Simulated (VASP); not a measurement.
Input of a VASP 6.6.1 run:

The input INCAR:

```
SYSTEM = LaRu2
ALGO     = Fast           ! electronic algorithm
EDIFF    = 1E-6           ! SCF threshold, eV
ENCUT    = 520            ! plane-wave cutoff, eV
GGA      = PE             ! functional
ISIF     = 2              ! what is computed and relaxed
ISMEAR   = 0              ! smearing method
LASPH    = .True.         ! aspherical terms in the spheres
LCHARG   = .True.         ! write CHGCAR
LELF     = .True.         ! ELF
LREAL    = .False.        ! projectors in reciprocal space
LVHAR    = .True.       
LWAVE    = .False.        ! write WAVECAR
NBANDS   = 48             ! bands
NELM     = 80             ! most SCF steps
PREC     = Accurate       ! precision mode
SIGMA    = 0.012          ! smearing width, eV
```

KPOINTS

```
k-points
0
Gamma
  6 6 6
  0 0 0
```

Contents of POSCAR:

```
LaRu2
1.0
    0.0000000000      3.8550000000      3.8550000000
    3.8550000000      0.0000000000      3.8550000000
    3.8550000000      3.8550000000      0.0000000000
La Ru
2 4
Direct
    0.7500000000      0.7500000000      0.7500000000
    0.5000000000      0.5000000000      0.5000000000
    0.1250000000      0.6250000000      0.1250000000
    0.1250000000      0.1250000000      0.6250000000
    0.6250000000      0.1250000000      0.1250000000
    0.1250000000      0.1250000000      0.1250000000
```

Potentials or basis: VASP PAW PBE potentials, release 64 (La, Ru_pv).

Run with:

```bash
$ cat potpaw_PBE.64/La/POTCAR potpaw_PBE.64/Ru_pv/POTCAR > POTCAR
$ mpirun -np 1 vasp_std > vasp.out
```

Question: Predict the band gap on the k mesh.

Answer: None (metal or under the smearing width).

Question: What does it give for the pressure?

Answer: 0.1 GPa.

Spin-orbit coupling is left out, which matters for the levels of La.

The PBE single point behind this (6 atoms in its input) took 2.8 min of wall time on one MPI rank of Intel Xeon 6975P-C (Granite Rapids). The host was shared with other jobs, which can slow a run.
